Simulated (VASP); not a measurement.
# TlCl (Fm-3m) in VASP: further runs

Aim: see how the results for TlCl move with the level of theory and the settings. Levels: SCAN, TPSS, PBE. Tasks: band structure.

Program: VASP 6.6.1. These are calculated values, not measurements. Logs are shortened: lines on timing, memory, paths and dates and some standing lists are left out, and cuts for length are marked.

## (1) The crystal as given

It takes space group Fm-3m (No. 225, cubic). The conventional cell has a = 6.439 Å, b = 6.439 Å, c = 6.439 Å, α = 90.00°, β = 90.00°, γ = 90.00°. Tl (site symmetry m-3m) has 6 Cl at 3.22 Å as nearest neighbours. Cl (site symmetry m-3m) is surrounded by 6 Tl at 3.22 Å.

The cell comes from a database or a generator and needn't be the stable form of this composition.

## (2) Band structure, SCAN

INCAR reads:

```
SYSTEM = TlCl
PREC = Accurate
ENCUT = 520
EDIFF = 1E-6
ISMEAR = -1
SIGMA = 0.05
LREAL = .False.
LASPH = .True.
NELM = 100
ALGO = Normal
ISIF = 2
LWAVE = .False.
LCHARG = .False.
METAGGA = SCAN
LMIXTAU = .True.
NBANDS = 17
```

KPOINTS reads:

```
regular mesh
0
Gamma
  7 7 7
  0 0 0
```

POSCAR reads:

```
TlCl
1.0
    0.0000000000      3.2195507644      3.2195507644
    3.2195507644      0.0000000000      3.2195507644
    3.2195507644      3.2195507644      0.0000000000
Tl Cl
1 1
Direct
    0.0000000000      0.0000000000      0.0000000000
    0.5000000000      0.5000000000      0.5000000000
```

KPOINTS_OPT reads:

```
path GXWKGLUWLK,UX
20
line-mode
reciprocal
 0.0000000000  0.0000000000  0.0000000000  G
 0.5000000000  0.0000000000  0.5000000000  X

 0.5000000000  0.0000000000  0.5000000000  X
 0.5000000000  0.2500000000  0.7500000000  W

 0.5000000000  0.2500000000  0.7500000000  W
 0.3750000000  0.3750000000  0.7500000000  K

 0.3750000000  0.3750000000  0.7500000000  K
 0.0000000000  0.0000000000  0.0000000000  G

 0.0000000000  0.0000000000  0.0000000000  G
 0.5000000000  0.5000000000  0.5000000000  L

 0.5000000000  0.5000000000  0.5000000000  L
 0.6250000000  0.2500000000  0.6250000000  U

 0.6250000000  0.2500000000  0.6250000000  U
 0.5000000000  0.2500000000  0.7500000000  W

 0.5000000000  0.2500000000  0.7500000000  W
 0.5000000000  0.5000000000  0.5000000000  L

 0.5000000000  0.5000000000  0.5000000000  L
 0.3750000000  0.3750000000  0.7500000000  K

 0.6250000000  0.2500000000  0.6250000000  U
 0.5000000000  0.0000000000  0.5000000000  X
```

Potentials or basis: VASP PAW PBE potentials, release 64 (Tl_d, Cl).

The run is started by

```bash
cat potpaw_PBE.64/Tl_d/POTCAR potpaw_PBE.64/Cl/POTCAR > POTCAR
mpirun -np 1 vasp_std > vasp.out
```

OUTCAR:

```text
SYSTEM = TlCl
   PREC = Accurate
   ENCUT = 520
   EDIFF = 1E-6
   ISMEAR = -1
   LREAL = .False.
   LASPH = .True.
   NELM = 100
   ISIF = 2
   METAGGA = SCAN

 ion  position               nearest neighbor table
   1  0.000  0.000  0.000-   2 3.22   2 3.22   2 3.22   2 3.22   2 3.22   2 3.22
   2  0.500  0.500  0.500-   1 3.22   1 3.22   1 3.22   1 3.22   1 3.22   1 3.22

  LATTYP: Found a face centered cubic cell.
 ALAT       =     6.4391015288

  Lattice vectors:

 A1 = (   0.0000000000,   3.2195507644,   3.2195507644)
 A2 = (   3.2195507644,   0.0000000000,   3.2195507644)
 A3 = (   3.2195507644,   3.2195507644,   0.0000000000)

Analysis of symmetry for initial positions (statically):
=====================================================================
 Subroutine PRICEL returns:
 Original cell was already a primitive cell.

 Routine SETGRP: Setting up the symmetry group for a
 face centered cubic supercell.

 Subroutine GETGRP returns: Found 48 space group operations
 (whereof 48 operations were pure point group operations)
 out of a pool of 48 trial point group operations.

The static configuration has the point symmetry O_h .

Analysis of symmetry for dynamics (positions and initial velocities):
=====================================================================
 Subroutine PRICEL returns:
 Original cell was already a primitive cell.

 Routine SETGRP: Setting up the symmetry group for a
 face centered cubic supercell.

 Subroutine GETGRP returns: Found 48 space group operations
 (whereof 48 operations were pure point group operations)
 out of a pool of 48 trial point group operations.

The dynamic configuration has the point symmetry O_h .

 Subroutine INISYM returns: Found 48 space group operations
 (whereof 48 operations are pure point group operations),
 and found     1 'primitive' translations

----------------------------------------------------------------------------------------

                                     Primitive cell

  volume of cell :      66.7446

  direct lattice vectors                    reciprocal lattice vectors
     0.000000000  3.219550764  3.219550764    -0.155301170  0.155301170  0.155301170
     3.219550764  0.000000000  3.219550764     0.155301170 -0.155301170  0.155301170
     3.219550764  3.219550764  0.000000000     0.155301170  0.155301170 -0.155301170

  length of vectors
     4.553132356  4.553132356  4.553132356     0.268989517  0.268989517  0.268989517

  position of ions in fractional coordinates (direct lattice)
     0.000000000  0.000000000  0.000000000
     0.500000000  0.500000000  0.500000000

  ion indices of the primitive-cell ions
   primitive index   ion index
                 1           1
                 2           2

----------------------------------------------------------------------------------------

 KPOINTS: regular mesh

Automatic generation of k-mesh.
 Grid dimensions read from file:
 generate k-points for:    7    7    7

 Generating k-lattice:

  Cartesian coordinates                     Fractional coordinates (reciprocal lattice)
    -0.022185881  0.022185881  0.022185881     0.142857143  0.000000000  0.000000000
     0.022185881 -0.022185881  0.022185881     0.000000000  0.142857143  0.000000000
     0.022185881  0.022185881 -0.022185881     0.000000000  0.000000000  0.142857143

  Length of vectors
     0.038427074  0.038427074  0.038427074

  Shift w.r.t. Gamma in fractional coordinates (k-lattice)
     0.000000000  0.000000000  0.000000000

 Subroutine IBZKPT returns following result:
 ===========================================

 Found     20 irreducible k-points:

 Following reciprocal coordinates:
            Coordinates               Weight
  0.000000  0.000000  0.000000      1.000000
  0.142857  0.000000  0.000000      8.000000
  0.285714  0.000000  0.000000      8.000000
  0.428571  0.000000  0.000000      8.000000
  0.142857  0.142857  0.000000      6.000000
  0.285714  0.142857  0.000000     24.000000
[... 12 lines left out ...]
 -0.428571  0.428571  0.142857     24.000000
 -0.285714  0.428571  0.142857     24.000000
   k-points           NKPTS =     20   k-points in BZ     NKDIM =     20   number of bands    NBANDS=     17
   number of dos      NEDOS =    301   number of ions     NIONS =      2
   total plane-waves  NPLWV =  46656
   dimension x,y,z NGX =    36 NGY =   36 NGZ =   36
   dimension x,y,z NGXF=    72 NGYF=   72 NGZF=   72
   ions per type =               1   1
   NGX,Y,Z   is equivalent  to a cutoff of  13.14, 13.14, 13.14 a.u.
   NGXF,Y,Z  is equivalent  to a cutoff of  26.29, 26.29, 26.29 a.u.
 SYSTEM =  TlCl
   PREC   = accura    normal or accurate (medium, high low for compatibility)
   ISTART =      0    job   : 0-new  1-cont  2-samecut
   ICHARG =      2    charge: 1-file 2-atom 10-const
   ISPIN  =      1    spin polarized calculation?
   LNONCOLLINEAR =      F non collinear calculations
   LSORBIT =      F    spin-orbit coupling
   LASPH  =      T    aspherical Exc in radial PAW
   ENCUT  =  520.0 eV  38.22 Ry    6.18 a.u.   8.47  8.47  8.47*2*pi/ulx,y,z
   NELM   =    100;   NELMIN=  2; NELMDL= -5     # of ELM steps
   EDIFF  = 0.1E-05   stopping-criterion for ELM
   LREAL  =      F    real-space projection
   EDIFFG = 0.1E-04   stopping-criterion for IOM
   NSW    =      0    number of steps for IOM
   IBRION =     -1    ionic relax: 0-MD 1-quasi-New 2-CG
   NFREE  =      0    steps in history (QN), initial steepest desc. (CG)
   ISIF   =      2    stress and relaxation
   ISYM   =      2    0-nonsym 1-usesym 2-fastsym
   POTIM  = 0.5000    time-step for ionic-motion
   TEBEG  =    0.0;   TEEND  =   0.0 temperature during run
   PSTRESS=    0.0 pullay stress
   NELECT =      20.0000    total number of electrons
   NUPDOWN=      -1.0000    fix difference up-down
   EMIN   =  10.00;   EMAX   =-10.00  energy-range for DOS
   EFERMI =   0.00;   METHOD = LEGACY
   ISMEAR =    -1;   SIGMA  =   0.05  broadening in eV -4-tet -1-fermi 0-gaus
   EFERMI_NEDOS =   21; number of points for ismear=-14 and -15
   IALGO  =     38    algorithm
   IMIX   =      4    mixing-type and parameters
     AMIX     =   0.40;   BMIX     =  1.00
     AMIX_MAG =   1.60;   BMIX_MAG =  1.00
  volume/ion in A,a.u.               =      33.37       225.21
  Fermi-wavevector in a.u.,A,eV,Ry     =   1.095501  2.070197 16.328665  1.200123
  Thomas-Fermi vector in A             =   2.231826
   LORBIT       =      0    0 simple, 1 ext, 2 COOP (PROOUT), +10 PAW based schemes
   METAGGA = SCAN    functional components
   LHFCALC =     F    Hartree Fock is set to
   AEXX    =    0.0000 exact exchange contribution
   IVDW    =     0    specifies the selected vdW correction
   LEPSILON=     F    determine dielectric tensor
   LRPA    =     F    only Hartree local field effects (RPA)
 non-spin polarized calculation
  energy-cutoff  :      520.00
  volume of cell :       66.74
 maximum number of plane-waves:      1823
 NGX is ok and might be reduce to    36
   NGX = 17   NGY = 17   NGZ = 17

 number of electron      20.0000001 magnetization

 Free energy of the ion-electron system (eV)
  ---------------------------------------------------
  ext. energy  EPLUGINS =         0.00000000
  ---------------------------------------------------
  free energy    TOTEN  =       -82.41812019 eV

  energy without entropy =      -82.41812019  energy(sigma->0) =      -82.41812019

 E-fermi :   2.1243     XC(G=0):  -8.7469

 val. band max:        1.0500444310   @ k =   0.4286   0.0000   0.0000
 cond. band min:       4.0335310264   @ k =   0.4286   0.0000   0.0000
 fundamental gap:      2.9834865954
 Fermi energy:         2.1242809896

 k-point     1 :       0.0000    0.0000    0.0000
  band No.  band energies     occupation
      1     -13.2667      2.00000
      2      -8.7647      2.00000
      3      -8.7646      2.00000
      4      -8.7646      2.00000
      5      -8.7508      2.00000
      6      -8.7508      2.00000
[... 9 lines left out ...]
     16      10.7523      0.00000
     17      11.3356      0.00000

 k-point     2 :       0.1429    0.0000    0.0000
  band No.  band energies     occupation
      1     -13.2366      2.00000
      2      -8.7647      2.00000
      3      -8.7639      2.00000
      4      -8.7637      2.00000
      5      -8.7521      2.00000
      6      -8.7520      2.00000
[... 9 lines left out ...]
     16      11.1428      0.00000
     17      12.6091      0.00000

 k-point     3 :       0.2857    0.0000    0.0000
  band No.  band energies     occupation
      1     -13.1675      2.00000
      2      -8.7800      2.00000
      3      -8.7799      2.00000
      4      -8.7658      2.00000
      5      -8.7365      2.00000
      6      -8.7365      2.00000
[... 9 lines left out ...]
     16      12.0566      0.00000
     17      14.1844      0.00000

 k-point     4 :       0.4286    0.0000    0.0000
  band No.  band energies     occupation
      1     -13.1105      2.00000
      2      -8.7944      2.00000
      3      -8.7943      2.00000
      4      -8.7678      2.00000
      5      -8.7225      2.00000
      6      -8.7225      2.00000
[... 9 lines left out ...]
     16      13.3283      0.00000
     17      13.5746      0.00000
[... 263 lines left out ...]
      1     -13.1090      2.00000
      2      -8.7735      2.00000
      3      -8.7586      2.00000
      4      -8.7504      2.00000
      5      -8.7194      2.00000
      6      -8.7021      2.00000
[... 9 lines left out ...]
     16      13.8615      0.00000
     17      14.5426      0.00000

 k-point    19 :      -0.4286    0.4286    0.1429
  band No.  band energies     occupation
      1     -13.1157      2.00000
      2      -8.7751      2.00000
      3      -8.7489      2.00000
      4      -8.7256      2.00000
      5      -8.7107      2.00000
      6      -8.6696      2.00000
[... 9 lines left out ...]
     16      14.3719      0.00000
     17      15.2733      0.00000

 k-point    20 :      -0.2857    0.4286    0.1429
  band No.  band energies     occupation
      1     -13.1060      2.00000
      2      -8.7648      2.00000
      3      -8.7565      2.00000
      4      -8.7418      2.00000
      5      -8.7109      2.00000
      6      -8.6708      2.00000
[... 9 lines left out ...]
     16      14.7817      0.00000
     17      14.9557      0.00000

------------------------ aborting loop because EDIFF is reached ----------------------------------------

  FORCE on cell =-STRESS in cart. coord.  units (eV):
  Direction    XX          YY          ZZ          XY          YZ          ZX
  --------------------------------------------------------------------------------------
  -------------------------------------------------------------------------------------
  Total       -0.1789240     -0.1789240     -0.1789240      0.0000000      0.0000000     -0.0000000
  in kB       -4.2950007     -4.2950007     -4.2950007      0.0000000      0.0000000     -0.0000000
  external PRESSURE =      -4.2950007 kB  Pullay stress =       0.0000000 kB

 VOLUME and BASIS-vectors are now :
 -----------------------------------------------------------------------------
  energy-cutoff  :      520.00
  volume of cell :       66.74
      direct lattice vectors                 reciprocal lattice vectors
     0.000000000  3.219550764  3.219550764    -0.155301170  0.155301170  0.155301170
     3.219550764  0.000000000  3.219550764     0.155301170 -0.155301170  0.155301170
     3.219550764  3.219550764  0.000000000     0.155301170  0.155301170 -0.155301170

 POSITION                                       TOTAL-FORCE (eV/Angst)
 -----------------------------------------------------------------------------------
      0.00000      0.00000      0.00000        -0.000000     -0.000000     -0.000000
      3.21955      3.21955      3.21955         0.000000      0.000000      0.000000
 -----------------------------------------------------------------------------------
    total drift:                                0.000000      0.000000      0.000000

  FREE ENERGIE OF THE ION-ELECTRON SYSTEM (eV)
  ---------------------------------------------------
  free  energy   TOTEN  =       -82.4181201870 eV

  energy  without entropy=      -82.4181201869  energy(sigma->0) =      -82.41812019
```

It took 3.4 min on 1 thread of Intel Xeon 6975P-C (Granite Rapids), shared host; peak memory 0.23 GiB.

Results:

```yaml
Free_energy: -82.4181 eV
Pressure: -0.4 GPa
Band_gap_on_the_k_mesh: 2.98 eV, direct
Band_gap_along_the_path: 2.70 eV, direct
```

Levels at the corners of the path, in eV from the valence-band top:
```
point  band 7  band 8  band 9  band 10  band 11  band 12  band 13  band 14
    Γ   -4.07   -1.84   -1.84    -1.84     7.18     7.18     7.18     9.59
    X   -3.61   -3.06   -2.29    -2.29     5.28     6.54     6.54     6.92
    X   -3.61   -3.06   -2.29    -2.29     5.28     6.54     6.54     6.92
    W   -4.23   -2.68   -2.68    -0.93     4.75     5.34     5.34    10.33
    W   -4.23   -2.68   -2.68    -0.93     4.75     5.34     5.34    10.33
    K   -4.31   -2.84   -2.06    -1.34     4.68     5.25     5.90     8.71
    K   -4.31   -2.84   -2.06    -1.34     4.68     5.25     5.90     8.71
    Γ   -4.07   -1.84   -1.84    -1.84     7.18     7.18     7.18     9.59
    Γ   -4.07   -1.84   -1.84    -1.84     7.18     7.18     7.18     9.59
    L   -5.11   -1.67   -1.67     0.00     2.70     5.10     5.10     9.82
    L   -5.11   -1.67   -1.67     0.00     2.70     5.10     5.10     9.82
    U   -4.31   -2.84   -2.06    -1.34     4.68     5.25     5.90     8.71
    U   -4.31   -2.84   -2.06    -1.34     4.68     5.25     5.90     8.71
    W   -4.23   -2.68   -2.68    -0.93     4.75     5.34     5.34    10.33
    W   -4.23   -2.68   -2.68    -0.93     4.75     5.34     5.34    10.33
    L   -5.11   -1.67   -1.67     0.00     2.70     5.10     5.10     9.82
    L   -5.11   -1.67   -1.67     0.00     2.70     5.10     5.10     9.82
    K   -4.31   -2.84   -2.06    -1.34     4.68     5.25     5.90     8.71
    U   -4.31   -2.84   -2.06    -1.34     4.68     5.25     5.90     8.71
    X   -3.61   -3.06   -2.29    -2.29     5.28     6.54     6.54     6.92
```

Caveat: the PAW data sets were made with another functional, which shifts forces and pressure a little; spin-orbit coupling is left out, which as a rule narrows the gap of such compounds by several tenths of an eV; the mesh misses the band edges, which the band path finds closer together. SCAN opens gaps a little over a GGA but as a rule still falls short of measured ones.

[end of part 1 of 3]
